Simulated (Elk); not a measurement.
**Compton profiles of LaP (Fm-3m)**

```xyz
2
Lattice="0.0000 3.0125 3.0125 3.0125 0.0000 3.0125 3.0125 3.0125 0.0000" Properties=species:S:1:pos:R:3 pbc="T T T"
La    0.0000    0.0000    0.0000
P     3.0125    3.0125    3.0125
```

Level of theory, where no other is named: PBEsol, all-electron APW+lo in Elk 11.2.3 with local patches, scalar-relativistic. k mesh 8×8×8, Fermi-Dirac smearing of 0.027 eV, RKmax 7.5. Cell and positions are as listed in the database, not relaxed. This phase needn't be the one found at ambient conditions.

The momentum density of the 16 electrons in bands (cores left out) is summed up to 8 bohr⁻¹ and integrated over planes: J(p) = ∬ ρ(p) d²p⊥, in electrons a cell per bohr⁻¹, impulse approximation, no correlation correction.

**Question.** What are the directional profiles (Cartesian directions)?

**Answer.** 

```json
{"p (bohr⁻¹)": "0.00", "J[100]": "9.067", "J[110]": "8.713", "J[111]": "8.708"}
{"p (bohr⁻¹)": "0.25", "J[100]": "8.641", "J[110]": "8.488", "J[111]": "8.454"}
{"p (bohr⁻¹)": "0.50", "J[100]": "7.012", "J[110]": "7.123", "J[111]": "7.297"}
{"p (bohr⁻¹)": "0.75", "J[100]": "4.398", "J[110]": "4.890", "J[111]": "4.842"}
{"p (bohr⁻¹)": "1.00", "J[100]": "2.960", "J[110]": "2.523", "J[111]": "2.456"}
{"p (bohr⁻¹)": "1.25", "J[100]": "1.120", "J[110]": "1.197", "J[111]": "1.237"}
{"p (bohr⁻¹)": "1.50", "J[100]": "0.629", "J[110]": "0.646", "J[111]": "0.650"}
{"p (bohr⁻¹)": "1.75", "J[100]": "0.389", "J[110]": "0.405", "J[111]": "0.396"}
{"p (bohr⁻¹)": "2.00", "J[100]": "0.307", "J[110]": "0.293", "J[111]": "0.291"}
{"p (bohr⁻¹)": "2.25", "J[100]": "0.264", "J[110]": "0.247", "J[111]": "0.245"}
{"p (bohr⁻¹)": "2.50", "J[100]": "0.217", "J[110]": "0.222", "J[111]": "0.221"}
{"p (bohr⁻¹)": "2.75", "J[100]": "0.195", "J[110]": "0.196", "J[111]": "0.196"}
{"p (bohr⁻¹)": "3.00", "J[100]": "0.171", "J[110]": "0.167", "J[111]": "0.170"}
{"p (bohr⁻¹)": "3.25", "J[100]": "0.151", "J[110]": "0.145", "J[111]": "0.141"}
{"p (bohr⁻¹)": "3.50", "J[100]": "0.111", "J[110]": "0.114", "J[111]": "0.115"}
{"p (bohr⁻¹)": "3.75", "J[100]": "0.082", "J[110]": "0.087", "J[111]": "0.090"}
{"p (bohr⁻¹)": "4.00", "J[100]": "0.069", "J[110]": "0.074", "J[111]": "0.070"}
```

**Question.** How many electrons have |p| along the first direction under 4 bohr⁻¹?

**Answer.** Twice the area under J[100] is 15.61 (the cutoff trims the planes, and the coarse grid in p adds an error of a per cent or so) of 16; the rest lies at higher momentum, in the tails that orthogonality to the cores and any tightly bound shells give, or beyond the cutoff.

Limits of these numbers: this read-out of Elk was held against a second program or published values on a few crystals only; anisotropy of a metal carries mesh noise.

A run of the Elk calculation behind this (2 atoms in its input, one SCF iteration) took 68 s (wall time) on one thread of Arm Neoverse V2. Launch command: `OMP_NUM_THREADS=1 elk`. The host was shared, so the time is rough.
